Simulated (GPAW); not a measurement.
# TiSi in GPAW: convergence with convergence criteria

Input of the first run (convergence criteria density=0.001 energy=0.01 eigenstates=0.0001); the others differ in this setting and in those tied to it:

Contents of run.py:

```python
from ase.dft.bandgap import bandgap
from ase.io import read, write
from ase.units import GPa
from gpaw import GPAW, PW

atoms = read('POSCAR')

calc = GPAW(mode=PW(600),
            xc='MGGA_X_R2SCAN+MGGA_C_R2SCAN',
            kpts={'size': (5, 7, 7), 'gamma': True},
            occupations={'name': 'fermi-dirac', 'width': 0.05},
            nbands=18,
            convergence={'density': 0.001, 'energy': 0.01, 'eigenstates': 0.0001},
            maxiter=100,
            txt='gpaw.txt')
atoms.calc = calc
energy = atoms.get_potential_energy()
forces = atoms.get_forces()
stress = atoms.get_stress()
calc.write('gs.gpw')
write('result.traj', atoms)
print(f'Energy: {energy:.6f} eV')
print('Forces (eV/A):')
print(forces.round(4))
print('Stress (GPa):', (stress / GPa).round(3))
print('Fermi level:', round(calc.get_fermi_level(), 4), 'eV')
print(f'Gap: {bandgap(calc)[0]:.4f} eV, direct: {bandgap(calc, direct=True)[0]:.4f} eV')
```

POSCAR

```
TiSi
1.0
    3.7989490000      0.0000000000      0.0000000000
    0.0000000000      1.8066970000      2.1394810000
    0.0000000000     -1.8066970000      2.1394810000
Ti Si
1 1
Direct
    0.0000000000      0.0448360000      0.0448360000
    0.5000000000      0.5566640000      0.5566640000
```

Potentials or basis: GPAW PAW data sets (gpaw-data 1.2.1), pw.

Run with:

```bash
$ OMP_NUM_THREADS=1 python run.py
```

The cell comes from a database or a generator and needn't be the stable form of this composition.

Hardware: 1 thread of Arm Neoverse N1 (shared host).

```csv
convergence criteria,"energy less the tightest run, at zero smearing (meV/atom)",SCF cycles,CPU time (s),peak memory (GiB)
density=0.001 energy=0.01 eigenstates=0.0001,0.00,9,54,0.25
default,0.00,11,70,0.25
density=1e-05 energy=1e-05,0.00,12,73,0.25
density=1e-05 forces=0.0001,0.00,13,76,0.25
density=1e-06 energy=1e-06 eigenstates=1e-10,0.00,13,80,0.25
```

Against the tightest run, the energy stays within 1 meV/atom from density=0.001 energy=0.01 eigenstates=0.0001 on. The tightest run that finished is the yardstick and may itself not be fully converged.

Caveat, for the tightest run too: the PAW data sets were made with another functional, which shifts forces and pressure a little.
